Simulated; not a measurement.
# Two states of EuAl2Si2

```
CELL_PARAMETERS angstrom
2.06387 3.57473 0.00000
6.19162 -3.57474 0.00000
0.00000 0.00000 7.16655
ATOMIC_POSITIONS crystal
Eu 0.00000 0.00000 0.00000
Eu 0.50000 0.50000 0.00000
Si 0.00000 0.33333 0.26170
Si 0.50000 0.83333 0.26170
Si 0.00000 0.66667 0.73830
Si 0.50000 0.16667 0.73830
Al 0.00000 0.33333 0.62980
Al 0.50000 0.83333 0.62980
Al 0.00000 0.66667 0.37020
Al 0.50000 0.16667 0.37020
```

Single point with PBE. Cutoff 420 eV, PAW datasets, 4×3×3 Γ-centred k mesh, fermi-dirac filling (width 0.0106 eV).

State A: Eu1 up, Eu2 down (collinear spin). State B: Eu1 down, Eu2 down (collinear spin).

Problem. Which state is lower, and how do they differ?

Solution. State B is lower by 2.9 meV an atom at zero smearing. So small a gap isn't resolved on this mesh where a state is a metal.

| state | free energy (meV/atom) | largest moment in a small sphere (μB) | net moment (μB/cell) | gap on mesh (eV) | pressure (GPa) | largest force (eV/Å) |
| --- | --- | --- | --- | --- | --- | --- |
| A | 2.9 | 6.68 | 0.00 | metal | 0.8 | 0.29 |
| B | 0.0 | 6.68 | 13.83 | metal | 0.7 | 0.29 |

Origin: a database entry at a rescaled volume. Caveats: the k mesh is coarse if the cell is a metal; f shells without a U or exact exchange are poorly placed.

Cost: of two timed runs behind this (inputs of 10 atoms), the shorter took 86 s of wall time and the longer 2 min, on 2 threads (processor not recorded). The program was a development build.
